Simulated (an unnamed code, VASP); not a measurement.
In2Se3 in VASP and in the unnamed code

```
In Se
1.0
     3.94654    0.00084   -0.00209
     1.97241    3.41844   -0.00422
     0.01113    0.01901    9.55579
In Se
2 3
Direct
  0.33335 0.33392 0.80668
  0.66665 0.66608 0.19332
  0.00000 0.00000 0.00000
  0.33331 0.33230 0.33350
  0.66669 0.66770 0.66650
```

Alike in both runs: functional PBEsol; k mesh 10 × 10 × 4; occupations gaussian, width 0.1 eV; no spin polarisation.

The unnamed code relaxed the structure, and its values are those at the end. VASP's run is a single point on that final structure, the one shown.

|  | VASP | unnamed code |
| --- | --- | --- |
| version | VASP 6.6.1 | unnamed code |
| potentials or method | VASP PAW PBE potentials, release 64 (In_d, Se) | scalar-relativistic, plane waves, PAW |
| plane-wave cutoff (eV) | 520 | 420 |
| valence electrons in the cell | 44 | 74 |

The unnamed code gave:

- gap on the k mesh at the Fermi level (eV): none
- pressure (GPa): 0.0
- rms of the force components (eV/Å): 0.000

**Question.** Which values does VASP return?

**Answer.** gap on the k mesh at the Fermi level (eV): none; pressure (GPa): 0.1; rms of the force components (eV/Å): 0.005.

A gap of «none» marks a metal or a gap that the smearing closes. The two sets of potentials don't hold the same shells in valence.

Caveats: the PAW data sets were made with another functional, which shifts forces and pressure a little (VASP).

Run times:

- unnamed code: 150 s of wall time on 4 threads of an Intel Xeon at 2.5 GHz (Skylake/Cascade Lake), started by `dft run input.yaml --threads 4 --pin off --max-ram 12288MiB --backend cpu --events-out ev --progress --plain --runs-dir out`.

Each run was timed once on a shared host, so it is rough. The unnamed code's time covers its whole relaxation, of 5 steps. The unnamed code was a development build.
